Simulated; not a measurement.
**Al3Pd: the effect of functional**

Crystal: Al3Pd.

```
Pd Al
1.0
     4.02432    0.00000    0.00000
     0.00000    4.02432    0.00000
     0.00000    0.00000    4.02432
Pd Al
1 3
Direct
  0.00000 0.00000 0.00000
  0.50000 0.50000 0.00000
  0.50000 0.00000 0.50000
  0.00000 0.50000 0.50000
```

The cell comes from a database or a generator and needn't be the stable form of this composition.

The cell isn't the ideal one: volume scaled by 1.06.

Alike in all runs:

```yaml
Program: an electronic-structure code
Task: single point
Potentials_or_basis: built-in PAW
k_mesh: 7 × 7 × 7
Occupations: fermi-dirac, width 0.05 eV
Spin: no spin polarisation
```

Problem. One run gave: pressure -4.4 GPa. Which functional did it use?
A. PBE
B. r2SCAN
C. LDA

Solution. A.

```tsv
functional	cutoff	pressure (GPa)
LDA	420 eV (not typed: the program's choice for these potentials)	-9.9
r2SCAN	500 eV (not typed: the program's choice for these potentials)	-7.6
PBE	420 eV (not typed: the program's choice for these potentials)	-4.4
```

Caveats: the PAW data sets come from PBE, with cores solved anew for the run's functional, which leaves a small shift of forces and pressure (some runs).

Wall time of the runs with 4 atoms in the input: PBE single point, 0.99 s; LDA single point, 1 s; r2SCAN single point, 2.9 s. They ran on 2 threads of Arm Neoverse V1. The times give a sense of scale, and aren't a controlled comparison. The hosts were shared, so the times are rough. The program was a development build.
